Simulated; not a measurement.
SnS2 (Berndtite-2T):

```
CELL_PARAMETERS angstrom
3.63900 0.00000 0.00000
-1.81950 3.15147 0.00000
0.00000 0.00000 5.86800
ATOMIC_POSITIONS crystal
Sn 0.00000 0.00000 0.00000
S 0.66667 0.33333 0.75000
S 0.33333 0.66667 0.25000
```

* Program: an electronic-structure code
* Task: relaxation of cell and atoms
* Functional: exchange-only PBE
* Dispersion: D4
* Potentials or basis: PseudoDojo standard (PBEsol files)
* Cutoff: 980 eV
* Density cutoff: 3918 eV
* k mesh: 8 × 8 × 5
* Occupations: fermi-dirac, width 0.025 eV
* Spin: no spin polarisation

At the start: volume 22.43 Å³/atom.

Question: How do energy, volume and symmetry change on relaxing?

Answer: It ends after 12 steps and the volume is 28.42 Å³/atom (+26.7 %); space group P-3m1 (No. 164, to 0.05 Å).

The path:
```csv
step,energy change (eV),largest force (eV/Å),volume (Å³)
1,0.0000,0.9627,67.30
2,-0.3837,0.1810,76.28
3,-0.4154,0.0293,80.19
4,-0.4181,0.0148,81.20
5,-0.4185,0.0002,81.52
6,-0.4339,0.0005,81.52
7,-0.4384,0.0113,83.25
8,-0.4400,0.0004,84.70
9,-0.4401,0.0014,84.98
10,-0.4406,0.0014,84.98
11,-0.4406,0.0018,85.26
12,-0.4406,0.0018,85.26
```

Final structure:
```
CELL_PARAMETERS angstrom
3.87310 0.00000 0.00000
-1.93655 3.35420 0.00000
0.00000 0.00000 6.56274
ATOMIC_POSITIONS crystal
Sn 0.00000 0.00000 0.00000
S 0.66667 0.33333 0.76927
S 0.33333 0.66667 0.23073
```

Caveat: the potentials were made for another functional, which shifts forces and pressure; the volume moved by over 15 %; the plane-wave basis is chosen anew once the cell has moved, so the energies of steps on either side of that aren't comparable; the volume moved by +27 % from the deposited cell, more than functionals usually miss; the dispersion damping was fitted for another functional or another form of the correction.

Cost: the run behind this (3 atoms in its input) took 45 s of wall time on 2 threads of Arm Neoverse V2, with a peak memory of 0.51 GiB. The command was `dft run input.yaml --threads 2 --pin off --max-ram 5120MiB --backend cpu --events-out ev --progress --plain --runs-dir out`. The host was shared, so the time is rough. The program was a development build.
